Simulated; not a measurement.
**CrN (Fm-3m): one cell, many starting occupations (series 2)**

DFT+U has many self-consistent solutions. How far apart do the states of CrN (Fm-3m) lie when only the starting occupations change? Cell and atoms stay fixed.

Method: DFT LDA+U (U_eff = 5 eV on Cr d, around-mean-field double counting), plane waves, PAW.

### 1 The structure to begin with

It takes space group Fm-3m (No. 225, cubic). The conventional cell has a = 4.144 Å, b = 4.144 Å, c = 4.144 Å, α = 90.00°, β = 90.00°, γ = 90.00°. Cr (site symmetry m-3m) is surrounded by 6 N at 2.07 Å. N (site symmetry m-3m) is surrounded by 6 Cr at 2.07 Å.

Structure file:

```xyz
2
Lattice="0.0000 2.0720 2.0720 2.0720 0.0000 2.0720 2.0720 2.0720 0.0000" Properties=species:S:1:pos:R:3 pbc="T T T"
Cr    0.0000    0.0000    0.0000
N     2.0720    2.0720    2.0720
```

Magnetic order typed: ferromagnetic.

The runs: from atoms, default search; random orbitals: single harmonics, second filling; random orbitals: fully mixed, first filling; random orbitals: single harmonics, first filling; random orbitals: fully mixed, one electron more.

An earlier series on this cell reached its lowest free state from «random orbitals: drawn by pairs, first filling», perhaps among other starts.

### 2 From atoms, default search

File input.yaml:

```yaml
crystal:
  lattice:
    - [0.0, 2.07200177, 2.07200177]
    - [2.07200177, 0.0, 2.07200177]
    - [2.07200177, 2.07200177, 0.0]
  atoms:
    - { symbol: Cr, position: [0.0, 0.0, 0.0], spin: 3.0 }
    - { symbol: "N", position: [0.5, 0.5, 0.5] }
basis:
  ecutwfc: 420
  ecutrho_ratio: 4
kpoints:
  mp_grid: { grid: [8, 8, 8] }
hamiltonian:
  xc: lda
  hubbard: { sites: [{ site: 0, l: d, u_eff: 5.0 }], double_counting: amf }
scf:
  occupations: { method: gaussian, width: 0.05 }
output:
  forces: true
  stress: true
  eigenvalues: true
  populations: true
  hubbard: { sites: [{ site: 0, l: d }] }
  write_density: true
  write_potential: true
  elf: true
  volumetric_format: npy
magnetization:
  spin_polarized: true
```

Command:

```console
$ dft run input.yaml --threads 2 --pin off --max-ram 3072MiB --backend cpu --events-out ev --progress --plain --runs-dir out
```

Standard output:

```text
Warning: RAYON_NUM_THREADS=2 ignored (pool sized by the plan → 2); use --threads N
Cr: projections on atomic orbitals take those of the free atom [Ne] 3s2 3p6 3d5 4s1, of charge +0.00 (hamiltonian.pseudopotentials.projection_atoms); the dataset's partial waves leave at most 7.0e-7 of an orbital's norm unspanned inside its sphere
N: projections on atomic orbitals take those of the free atom [He] 2s2 2p3, of charge +0.00 (hamiltonian.pseudopotentials.projection_atoms); the dataset's partial waves leave at most 9.3e-9 of an orbital's norm unspanned inside its sphere
Engine: dft, aarch64-unknown-linux-gnu
Pseudopotentials: kind: paw
Pseudopotential: Cr, paw, valence charge 14, recommended cutoff 420 eV (normal), Cr.paw
Pseudopotential: N, paw, valence charge 5, recommended cutoff 420 eV (normal), N.paw
Functional definition: SPW92
  exchange = slater_x
  correlation = pw_c
Crystal: 2 atoms, lattice volume = 17.791 Å³
Basis set: ecut = 420 eV, 331 PW (Γ)
Bands: 15, of which v1, the nominal top of the filled ones, is band 10 counted from 1 (9 counted from 0)
Symmetry: 48 space group operations
Space group: Fm-3m (ITA 225), of the structure as read, at distance tolerance 2.6e-5 Å
Magnetic group: BNS 225.116 (UNI 1618), of the structure as read, at distance tolerance 2.6e-5 Å
k-points: 29 of 512
Non-local potential: Cr, projectors of the file, l = 0: 3, l = 1: 2, l = 2: 3, l = 3: 1
Non-local potential: N, projectors of the file, l = 0: 2, l = 1: 2, l = 2: 1
PAW form: soft (Blöchl's): semilocal exchange-correlation on the pseudo side does not see the compensation charge
PAW frozen core: Cr, regenerated for the run's functional, and the local potential with it (the file was generated under x = pbe(κ = 0.804, μ = 0.2195149727645171), c = pbe(β = 0.06672455060314922))
PAW frozen core: N, regenerated for the run's functional, and the local potential with it (the file was generated under x = pbe(κ = 0.804, μ = 0.2195149727645171), c = pbe(β = 0.06672455060314922))
PAW one-centre angular grid: Cr, 590 points (default); XC on 64 Gauss nodes
PAW one-centre angular grid: N, 110 points (default); XC on 64 Gauss nodes
Initial density: superposition of atomic densities (chi_scale 0.1, normalization cell, long waves kept (reshape's long-wave potential 0.00 eV rms))
Starting moments: Σ|m| = 3 μB on 1 of 2 sites
Initial wavefunctions: pseudopotential atomic-orbital guess
Functional: x = slater, c = lda
SCF iter   1: F=—  HF=-3698.501598 eV  |F-HF|=—  |Δ(HF+E_count)|=         —  Δρ=1.61e-1 (↑1.61e-1 ↓6.00e-2)  dr2=5.73e0  dr2_m=1.19e0  M=2.167 μB ∫|m|=2.177 μB  β_m=0.30  ethr=3.10e-3  ⟨swp⟩=3.5  Hψ=3671  notcnv=0
preconditioner: auto → none  [metal: Δε(μ)=0.022 eV  Ē_g=12.108 eV  σ=0.050 eV  W_gap=0.25  n_scr=8 (ndim 8)  ℏωp=29.2 eV  f_vac=0.000  D(μ)=3.63/eV (n_scr^D=64)  sad-step TF]
SCF iter   2: F=—  HF=-3697.978445 eV  |F-HF|=—  |Δ(HF+E_count)|=   5.23e-1  Δρ=6.63e-2 (↑6.63e-2 ↓3.63e-2)  dr2=5.77e-1  dr2_m=3.15e-1  M=2.321 μB ∫|m|=2.342 μB  β_m=0.30  ethr=3.10e-3  ⟨swp⟩=2.9  Hψ=2035  notcnv=0  defer=44
SCF iter   3: F=—  HF=-3698.147184 eV  |F-HF|=—  |Δ(HF+E_count)|=   1.69e-1  Δρ=3.32e-2 (↑3.32e-2 ↓2.71e-2)  dr2=6.30e-2  dr2_m=1.09e-1  M=2.453 μB ∫|m|=2.453 μB  β_m=0.30  ethr=3.04e-3  ⟨swp⟩=2.0  Hψ=1421  notcnv=0  defer=44
SCF iter   4: F=—  HF=-3698.302339 eV  |F-HF|=—  |Δ(HF+E_count)|=   1.55e-1  Δρ=2.16e-2 (↑2.16e-2 ↓1.84e-2)  dr2=1.24e-3  dr2_m=6.47e-2  M=2.494 μB ∫|m|=2.494 μB  β_m=0.30  ethr=3.32e-4  ⟨swp⟩=3.0  Hψ=1574  notcnv=0  defer=44
SCF iter   5: F=—  HF=-3698.439336 eV  |F-HF|=—  |Δ(HF+E_count)|=   1.37e-1  Δρ=1.81e-2 (↑1.81e-2 ↓1.35e-2)  dr2=2.87e-3  dr2_m=4.05e-2  M=2.561 μB ∫|m|=2.561 μB  β_m=1.00  ethr=6.52e-6  ⟨swp⟩=2.5  Hψ=1798  notcnv=0  defer=44
SCF iter   6: F=—  HF=-3698.553835 eV  |F-HF|=—  |Δ(HF+E_count)|=   1.14e-1  Δρ=9.39e-3 (↑9.39e-3 ↓4.90e-3)  dr2=7.83e-3  dr2_m=6.69e-3  M=2.670 μB ∫|m|=2.671 μB  β_m=1.00  ethr=6.52e-6  ⟨swp⟩=2.0  Hψ=1609  notcnv=0  defer=44
SCF iter   7: F=—  HF=-3698.623709 eV  |F-HF|=—  |Δ(HF+E_count)|=   6.99e-2  Δρ=8.87e-3 (↑8.87e-3 ↓3.52e-3)  dr2=1.38e-2  dr2_m=3.75e-3  M=2.751 μB ∫|m|=2.753 μB  β_m=1.00  ethr=6.52e-6  ⟨swp⟩=2.0  Hψ=1637  notcnv=0  defer=44
SCF iter   8: F=—  HF=-3698.680244 eV  |F-HF|=—  |Δ(HF+E_count)|=   5.65e-2  Δρ=1.23e-2 (↑1.23e-2 ↓6.87e-3)  dr2=6.31e-2  dr2_m=1.32e-3  M=2.754 μB ∫|m|=2.758 μB  β_m=0.30  ethr=6.52e-6  ⟨swp⟩=2.2  Hψ=1507  notcnv=0  defer=44
SCF iter   9: F=—  HF=-3698.702730 eV  |F-HF|=—  |Δ(HF+E_count)|=   2.25e-2  Δρ=9.65e-3 (↑9.65e-3 ↓2.78e-3)  dr2=2.59e-2  dr2_m=2.06e-3  M=2.754 μB ∫|m|=2.759 μB  β_m=0.30  ethr=6.52e-6  ⟨swp⟩=2.0  Hψ=1463  notcnv=0  defer=44
SCF iter  10: F=—  HF=-3698.715347 eV  |F-HF|=—  |Δ(HF+E_count)|=   1.26e-2  Δρ=5.22e-3 (↑5.22e-3 ↓2.08e-3)  dr2=1.67e-3  dr2_m=2.16e-3  M=2.757 μB ∫|m|=2.763 μB  β_m=0.30  ethr=6.52e-6  ⟨swp⟩=2.0  Hψ=1440  notcnv=0  defer=44
[... 3 lines left out ...]
spin-set hold released at iteration 12 (site moments contracting): the magnetisation degrees of freedom join the quasi-Newton model from the next iteration; the mixer history was flushed
[... 2 lines left out ...]
SCF iter  15: F=—  HF=-3698.747290 eV  |F-HF|=—  |Δ(HF+E_count)|=   2.18e-5  Δρ=3.61e-3 (↑3.61e-3 ↓1.26e-3)  dr2=1.21e-3  dr2_m=8.77e-4  M=2.848 μB ∫|m|=2.860 μB  β_m=0.44  ethr=1.41e-7  ⟨swp⟩=2.7  Hψ=1908  notcnv=0  defer=44
SCF iter  16: F=—  HF=-3698.747384 eV  |F-HF|=—  |Δ(HF+E_count)|=   9.32e-5  Δρ=1.58e-3 (↑1.52e-3 ↓1.58e-3)  dr2=4.06e-5  dr2_m=3.79e-4  M=2.848 μB ∫|m|=2.860 μB  β_m=0.72  ethr=1.41e-7  ⟨swp⟩=2.1  Hψ=1495  notcnv=0  defer=44
SCF iter  17: F=—  HF=-3698.747588 eV  |F-HF|=—  |Δ(HF+E_count)|=   2.05e-4  Δρ=4.85e-4 (↑2.21e-4 ↓4.85e-4)  dr2=1.92e-5  dr2_m=1.56e-5  M=2.848 μB ∫|m|=2.859 μB  β_m=0.63  ethr=1.41e-7  ⟨swp⟩=1.8  Hψ=1070  notcnv=0  defer=44
SCF iter  18: F=—  HF=-3698.747580 eV  |F-HF|=—  |Δ(HF+E_count)|=   8.49e-6  Δρ=4.12e-4 (↑4.12e-4 ↓3.46e-4)  dr2=1.90e-6  dr2_m=2.31e-5  M=2.848 μB ∫|m|=2.859 μB  β_m=0.81  ethr=1.01e-7  ⟨swp⟩=2.1  Hψ=1403  notcnv=0  defer=44
SCF iter  19: F=—  HF=-3698.747588 eV  |F-HF|=—  |Δ(HF+E_count)|=   7.77e-6  Δρ=1.56e-4 (↑1.56e-4 ↓1.32e-4)  dr2=2.60e-7  dr2_m=3.32e-6  M=2.848 μB ∫|m|=2.859 μB  β_m=0.91  ethr=1.00e-8  ⟨swp⟩=1.5  Hψ=939  notcnv=0  defer=44
iter 20 did not close the SCF: its close was put off for a magnetic moment that had not settled (scf_convergence_deferred on its scf_iter line)
SCF iter  20: F=-3698.747589 eV  HF=-3698.747589 eV  |F-HF|=7.86e-9  |Δ(HF+E_count)|=   1.45e-6  Δρ=1.23e-5 (↑1.23e-5 ↓1.00e-5)  dr2=1.87e-9  dr2_m=2.00e-8  M=2.848 μB ∫|m|=2.860 μB  β_m=0.95  ethr=5.26e-10  ⟨swp⟩=6.9  Hψ=4707  notcnv=0
SCF iter  21: F=-3698.747589 eV  HF=-3698.747589 eV  |F-HF|=8.05e-11  |Δ(HF+E_count)|=   9.85e-9  Δρ=1.04e-6 (↑1.04e-6 ↓4.60e-7)  dr2=1.51e-10  dr2_m=6.05e-11  M=2.848 μB ∫|m|=2.860 μB  ethr=9.82e-12  ⟨swp⟩=3.7  Hψ=3602  notcnv=0
SCF 1 converged in 21 iterations: F = -3698.747589 eV  dr2 = 1.51e-10
Symmetry: 8 space group operations
k-points: 78 of 512
Initial density: read from a saved state, or passed on in memory by an earlier SCF of this step, an earlier step, the calling program or the single point that the run made first
Starting moments: Σ|m| = 3 μB on 1 of 2 sites; this step starts from the density that it was given
Initial wavefunctions: those read from a saved state, or passed on in memory by an earlier step or the calling program
iter 1 solved again at ethr=1.00e-12 eV; its pass at ethr=5.26e-6 eV (dr2=1.51e-10 eV) is discarded
SCF iter   1: F=—  HF=-3698.747589 eV  |F-HF|=—  |Δ(HF+E_count)|=         —  Δρ=1.04e-6 (↑1.04e-6 ↓4.60e-7)  dr2=1.51e-10  dr2_m=6.05e-11  M=2.848 μB ∫|m|=2.860 μB  ethr=1.00e-12  ⟨swp⟩=1.0  Hψ=13788  notcnv=0
preconditioner: auto → none  [insulator: Δε(μ)=0.105 eV  Ē_g=11.802 eV  σ=0.050 eV  W_gap=0.86  n_scr=8 (ndim 8)  ℏωp=29.2 eV  f_vac=0.000  D(μ)=0.30/eV (n_scr^D=0)  ε∞_Penn≈7.1]
an SCF along what the orbitals of the run's state read of its open shells (or to have them read: on a GPU, or by another smearing), with 40 of the crystal's symmetry operations given up (78 k-points in place of 29), reached no lower state that the run goes on to. This is no proof of a minimum
SCF converged after 21 iterations
Magnetization: 2.8476 μB (10.9238 up, 8.0762 down)
Absolute magnetization: 2.8554 μB (∫|ρ↑−ρ↓|, with the PAW one-centre terms)
Spin contamination: 0.0260 ħ² per cell (⟨S²⟩ above its minimum at these occupations)
Per-site moments (μB) at R_I (Å): [(2.0948148607260686, 0.854700730125), (0.3220440237861613, 0.854700730125)]
Free energy (F): -3698.747589 eV
Harris-Foulkes:  -3698.747589 eV  (|F-HF|=8.05e-11)
Internal energy: -3698.747220 eV  (E = F + TS)
E sigma→0 (E₀):  -3698.747404 eV
Entropy (-TS):   -0.000369 eV (-0.185 meV/atom)
Fermi energy:    16.156589 eV
--- Per-component energies (eV) ---
  E_band       = -148.483700
  E_kinetic    = 472.899884
  E_local      = -1402.896949  (includes V_loc(G=0)·N_el)
  E_nonlocal   = 132.341996
  E_hartree    = 582.768868
  E_xc         = -197.546595
  E_vxc        = -253.140618  (∫ρ·V_xc dr)
  E_hubbard    = -1.589479  (on-site DFT+U / exact-exchange correction)
  E_vhub       = -3.178957  (the Hubbard potential's part of the band-sum identity)
  E_paw        = -1259.671097  (= ΣΔE_a)
  E_vpaw       = -260.046663  (= ΣTr[D̂ρ^β])
  E_aug_tail   = 0.000370  (compensation charges beyond the density's cutoff)
  E_ewald      = -2025.499386
  E_core_change = 0.445169  (= ΣΔE_core)
  E_smearing   = -0.000369  (= −TS)
  E_closure    = 0.000000  (closes the sum)
  Σ components = -3698.747589   (vs F -3698.747589, Δ=0.00e0)
DFT+U double counting: amf (around mean field; hamiltonian.hubbard.double_counting)
--- Forces (eV/Å), atoms counted from 1 ---
  atom   1  Cr    -0.00000000    -0.00000000     0.00000000
  atom   2  N      0.00000000     0.00000000    -0.00000000
  max |Σ_I F_I| component: 1.40e-29 eV/Å
--- Stress (GPa, compression-positive) ---
       -4.981372       0.000000       0.000000
        0.000000      -4.981372      -0.000000
       -0.000000       0.000000      -4.981372
  P = ⅓ Tr σ = -4.9814 GPa (-49.814 kbar)
--- Band table (eV; the first three rows and the last of 58) ---
  k-point 0 ↑: bands = ["-55.7924", "-27.3550", "-27.3550", "-27.3550", "-0.5269", "12.9802", "12.9802", "12.9802", "15.2134", "15.2134", "15.2134", "17.6300", "17.6300", "22.6414", "31.5626"]
  k-point 1 ↑: bands = ["-55.7875", "-27.3952", "-27.3593", "-27.3593", "-0.2272", "12.2035", "12.9226", "12.9226", "14.6846", "14.6846", "15.1345", "18.5882", "18.5882", "23.4046", "30.8076"]
  k-point 2 ↑: bands = ["-55.7793", "-27.4908", "-27.3696", "-27.3696", "0.5829", "10.3638", "12.4358", "12.4358", "14.5482", "14.5482", "15.3401", "20.1661", "20.1661", "24.4281", "29.5288"]
  k-point 28 ↓: bands = ["-53.3106", "-25.1691", "-25.1691", "-25.0966", "2.4772", "11.7059", "11.7059", "11.8219", "18.4644", "18.4644", "18.9204", "19.5452", "19.5947", "29.7418", "29.7418"]
Occupation matrices written to <dir>
--- Löwdin populations: 2 sites ---
  site symbol       q [e]    m [muB]
     0     Cr     13.0722     2.4042
     1      N      5.8501     0.4298
  spilling = 0.004092 (of n_electrons = 19.000000)
--- Occupation matrices: 1 shell (run DFT+U table (all-electron-ortho-atomic); ε = 7.51e-4) ---
  Cr0 d_3D: site group Oh (m-3m)
  Cr0 d_3D up     Tr n = 3.5174  λ = 0.282 0.282 0.985 0.985 0.985  [2× z2 0.50 (Eg 1.00) Eg(1.00) | 3× xz 0.33 (T2g 1.00) T2g(1.00)]
  Cr0 d_3D dn     Tr n = 1.1488  λ = 0.154 0.154 0.154 0.343 0.343  [3× xz 0.33 (T2g 1.00) T2g(1.00) | 2× z2 0.50 (Eg 1.00) Eg(1.00)]
  Tr n, λ and their labels are of the run-group-symmetrised matrices; stabiliser: 48 of 96 elements of G0×{1,Θ} (closed), max defect 1.9e-15 at τ = 1.6e-4
```

Wall time 2.7 s (2 threads of Arm Neoverse V2, shared host); peak memory 0.33 GiB.

Result: no gap, pressure -5.0 GPa, moments in spheres Cr 2.09; N 0.32 μB, largest force component 0.00 eV/Å, 48 symmetry operations imposed.

The shells' filling, with natural orbitals sorted by occupation:

| shell | channel | electrons | over 0.8 | 0.2 to 0.8 | under 0.2 |
| --- | --- | --- | --- | --- | --- |
| Cr 3d (atom 1) | up | 3.52 | 3 | 2 | 0 |
| Cr 3d (atom 1) | down | 1.15 | 0 | 2 | 3 |

Axes a, b and c in the maps are those of this run's conventional cell (a, b, c = 4.144, 4.144, 4.144 Å).

Density in a lattice plane of the grid's cell (edges 4.14 and 4.14 Å, at 0.000 of the third edge), which holds Cr and N.

Values in e/Å³, 12 rows by 12 columns:
```
12.18  6.84  1.40  0.47  0.94  2.29  3.17  2.29  0.94  0.47  1.40  6.86
 2.21  1.40  0.47  0.29  0.48  0.94  1.30  0.94  0.48  0.29  0.47  1.40
 0.58  0.47  0.29  0.22  0.29  0.47  0.58  0.47  0.29  0.22  0.29  0.47
 1.30  0.94  0.48  0.29  0.47  1.40  2.21  1.40  0.47  0.29  0.48  0.94
 3.17  2.29  0.94  0.47  1.40  6.84 12.18  6.86  1.40  0.47  0.94  2.29
 3.61  3.17  1.30  0.58  2.21 12.18 22.73 12.18  2.21  0.58  1.30  3.17
 3.17  2.29  0.94  0.47  1.40  6.86 12.18  6.84  1.40  0.47  0.94  2.29
 1.30  0.94  0.48  0.29  0.47  1.40  2.21  1.40  0.47  0.29  0.48  0.94
 0.58  0.47  0.29  0.22  0.29  0.47  0.58  0.47  0.29  0.22  0.29  0.47
 2.21  1.40  0.47  0.29  0.48  0.94  1.30  0.94  0.48  0.29  0.47  1.40
12.18  6.86  1.40  0.47  0.94  2.29  3.17  2.29  0.94  0.47  1.40  6.84
22.73 12.18  2.21  0.58  1.30  3.17  3.61  3.17  1.30  0.58  2.21 12.18
```
Columns run along the first of these edges and rows up along the second, over one cell in 12 and 12 even steps from the bottom left corner. Atoms in the plane (fractional): Cr at (0.00, 0.00), Cr at (0.50, 0.50), N at (0.00, 0.50), N at (0.50, 0.00).

ELF in the same plane.

Ten even steps from '0' (0.08) to '9' (0.94):
```
998620258863136885202689
887520157876677874102578
443210136788888763101234
000000023566666532000000
222110001122222110001122
666532000000000000023566
888763101234443210136788
667875102578887520147877
136885202689998620258863
005786202699999620268750
136885202689998620258863
677874102578887520157876
888763101234443210136788
666532000000000000023566
222110001122222110001122
000000023566666532000000
443210136788888763101234
887520147877667875102578
998620258863136885202689
999620268750005786202699
```
Columns run along the first of these edges and rows up along the second, over one cell in 24 and 20 even steps from the bottom left corner. Atoms in the plane (fractional): Cr at (0.00, 0.00), Cr at (0.50, 0.50), N at (0.00, 0.50), N at (0.50, 0.00).

Both are smooth fields of the valence electrons: close to the nuclei they are not physical.

Spin density (up less down) in a lattice plane of the grid's cell (edges 4.14 and 4.14 Å, at 0.000 of the third edge), which holds Cr and N.

Ten even steps from '0' (-0.05 e/Å³) to '9' (4.02 e/Å³):
```
764100000000000000000146
332100000000000000000123
001000000000000000000010
000000000000000000000000
000000000000000000000000
000000000000000000000000
000000000010001000000000
000000000123332100000000
000000000146764100000000
000000000148984100000000
000000000146764100000000
000000000123332100000000
000000000010001000000000
000000000000000000000000
000000000000000000000000
000000000000000000000000
001000000000000000000010
332100000000000000000123
764100000000000000000146
984100000000000000000148
```
Columns run along the first of these edges and rows up along the second, over one cell in 24 and 20 even steps from the bottom left corner. Atoms in the plane (fractional): Cr at (0.00, 0.00), Cr at (0.50, 0.50), N at (0.00, 0.50), N at (0.50, 0.00).

The highest ELF values outside the cores: 0.82 in the shell around N, 0.6 Å from N.

### 3 Random orbitals: single harmonics, second filling

File input.yaml:

```yaml
crystal:
  lattice:
    - [0.0, 2.07200177, 2.07200177]
    - [2.07200177, 0.0, 2.07200177]
    - [2.07200177, 2.07200177, 0.0]
  atoms:
    - { symbol: Cr, position: [0.0, 0.0, 0.0], spin: 1.0 }
    - { symbol: "N", position: [0.5, 0.5, 0.5] }
basis:
  ecutwfc: 420
  ecutrho_ratio: 4
kpoints:
  mp_grid: { grid: [8, 8, 8] }
hamiltonian:
  xc: lda
  hubbard:
    sites:
      - { site: 0, l: d, u_eff: 5.0, starting_ns: [{ spin: up, occupation_matrix: s0up }, { spin: down, occupation_matrix: s0down }] }
    double_counting: amf
    occupation_matrices:
      s0up:
        matrix:
          - [0.02, 0.0, 0.0, 0.0, 0.0]
          - [0.0, 0.02, 0.0, 0.0, 0.0]
          - [0.0, 0.0, 0.02, 0.0, 0.0]
          - [0.0, 0.0, 0.0, 0.97, 0.0]
          - [0.0, 0.0, 0.0, 0.0, 0.97]
      s0down:
        matrix:
          - [0.02, 0.0, 0.0, 0.0, 0.0]
          - [0.0, 0.02, 0.0, 0.0, 0.0]
          - [0.0, 0.0, 0.02, 0.0, 0.0]
          - [0.0, 0.0, 0.0, 0.97, 0.0]
          - [0.0, 0.0, 0.0, 0.0, 0.02]
    ns_hold: until_converged
scf:
  occupations: { method: gaussian, width: 0.05 }
  lower_state_search: "off"
  max_iter: 150
output:
  forces: true
  stress: true
  eigenvalues: true
  populations: true
  hubbard: { sites: [{ site: 0, l: d }] }
magnetization:
  spin_polarized: true
```

The typed matrices put 0.97 on the chosen orbitals and 0.02 on the others, and are held until the SCF converges, then released.

Command:

```console
$ dft run input.yaml --threads 2 --pin off --max-ram 3072MiB --backend cpu --events-out ev --progress --plain --runs-dir out
```

Standard output (excerpt; [...] marks lines left out):

```text
Warning: crystal.symmetry: narrowed to the stabiliser of the occupation matrices — unitary ops 48 → 16; lowered by the specified shell (site 0, l: d); largest admitted image defect 8.9e-16, smallest excluded 9.5e-1 — at a splitting's scale: the group the occupation matrices' own texture admits
Warning: RAYON_NUM_THREADS=2 ignored (pool sized by the plan → 2); use --threads N
Cr: projections on atomic orbitals take those of the free atom [Ne] 3s2 3p6 3d5 4s1, of charge +0.00 (hamiltonian.pseudopotentials.projection_atoms); the dataset's partial waves leave at most 7.0e-7 of an orbital's norm unspanned inside its sphere
N: projections on atomic orbitals take those of the free atom [He] 2s2 2p3, of charge +0.00 (hamiltonian.pseudopotentials.projection_atoms); the dataset's partial waves leave at most 9.3e-9 of an orbital's norm unspanned inside its sphere
[...]
[... 4 set-up lines as earlier in the session ...]
[...]
Crystal: 2 atoms, lattice volume = 17.791 Å³
Basis set: ecut = 420 eV, 331 PW (Γ)
[...]
WARN: hamiltonian.hubbard: on 2 of 2 specified blocks the occupation matrix of this SCF's result fails the test of the specified filling. At site 0 ↑ (sites count from 0 in the list of atoms of the cell that this SCF solves) the least filled combination of the orbitals specified full has [...]
  P = ⅓ Tr σ = -26.1991 GPa (-261.991 kbar)
--- Band table (eV; the first three rows and the last of 118) ---
  k-point 0 ↑: bands = ["-55.4325", "-27.0440", "-27.0440", "-26.8899", "-0.4687", "12.5897", "14.5885", "14.5885", "15.1990", "15.2080", "15.2080", "17.0224", "17.1102", "22.7853"]
[...]
Occupation matrices written to <dir>
--- Löwdin populations: 2 sites ---
  site symbol       q [e]    m [muB]
     0     Cr     13.1816     0.9885
     1      N      5.7493     0.1659
  spilling = 0.003638 (of n_electrons = 19.000000)
--- Occupation matrices: 1 shell (run DFT+U table (all-electron-ortho-atomic); ε = 1.64e-3) ---
  Cr0 d_3D: site group Oh (m-3m)
  Cr0 d_3D up     Tr n = 2.8911  λ = 0.308 0.308 0.645 0.645 0.985  [2× z2 0.50 (Eg 1.00) Eg(1.00) | 2× xz 0.50 (T2g 1.00) T2g(1.00) | xy 1.00 (T2g 1.00) T2g(1.00)]
  Cr0 d_3D dn     Tr n = 1.9134  λ = 0.189 0.328 0.349 0.524 0.524  [xy 1.00 (T2g 1.00) T2g(1.00) | z2 1.00 (Eg 1.00) Eg(1.00) | x2-y2 1.00 (Eg 1.00) Eg(1.00) | 2× xz 0.50 (T2g 1.00) T2g(1.00)]
  specified occupation → Cr0 d_3D up: matrix, ‖Δ‖_F = 1.1410, Tr Δ = -0.8911, displaced = 1.1072, d_λ = 0.8140; orbital distance = 1.2247
  specified occupation → Cr0 d_3D dn: matrix, ‖Δ‖_F = 1.0088, Tr Δ = -0.8634, displaced = 1.0532, d_λ = 0.8273; orbital distance = 1.2247
  Tr n, λ and their labels are of the run-group-symmetrised matrices; stabiliser: 16 of 96 elements of G0×{1,Θ} (closed), max defect 1.3e-15 at τ = 3.5e-4
```

Wall time 4.6 s (2 threads of Arm Neoverse V2, shared host); peak memory 0.29 GiB.

Result: no gap, pressure -26.2 GPa, moments in spheres Cr 0.88; N 0.13 μB, largest force component 0.00 eV/Å, 16 symmetry operations imposed. The program reports that the typed filling wasn't kept. It flags that the state may be a saddle point.

The shells' filling, with natural orbitals sorted by occupation:

| shell | channel | electrons | over 0.8 | 0.2 to 0.8 | under 0.2 |
| --- | --- | --- | --- | --- | --- |
| Cr 3d (atom 1) | up | 2.89 | 1 | 4 | 0 |
| Cr 3d (atom 1) | down | 1.91 | 0 | 4 | 1 |

(Continued in part 2 of 2.)
